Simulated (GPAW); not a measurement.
Crystal: HgS.

```
Hg S
1.0
     0.00000    2.92585    2.92585
     2.92585    0.00000    2.92585
     2.92585    2.92585    0.00000
Hg S
1 1
Direct
  0.00000 0.00000 0.00000
  0.75000 0.75000 0.75000
```

Measurements of this composition are mostly on another form, of space group No. 152.

Base run:

```yaml
Program: GPAW 26.7.0
Functional: PBE
Potentials_or_basis: GPAW PAW data sets (gpaw-data 1.2.1)
Cutoff: 500 eV
Basis: pw
k_mesh: 6 × 6 × 6
Occupations: fermi-dirac, width 0.05 eV
Spin: no spin polarisation
```

Its results: band gap on the k mesh none (metal or under the smearing width).

Q: The run is repeated on the same cell with these changes: functional from PBE to PBEsol0; cutoff from 500 eV to 450 eV; k mesh from 6 × 6 × 6 to 4 × 4 × 4. What comes out?

A: Band gap on the k mesh 1.09 eV, direct.

Several settings changed at once, so the effect can't be laid on one alone.

Caveats: some runs use coarse meshes; exact exchange converges slowly with the k mesh, and this mesh is small (some runs); spin-orbit coupling is left out, which moves the levels of the heavy elements (some runs).

Wall-clock times with 2 atoms in the input: PBE single point, 8.4 s on one thread of Arm Neoverse V2; PBEsol0 single point, 25 min on one thread of AMD EPYC 9R45 (Zen 5). Each time covers all that its run computed. The hosts were shared, so the times are rough.
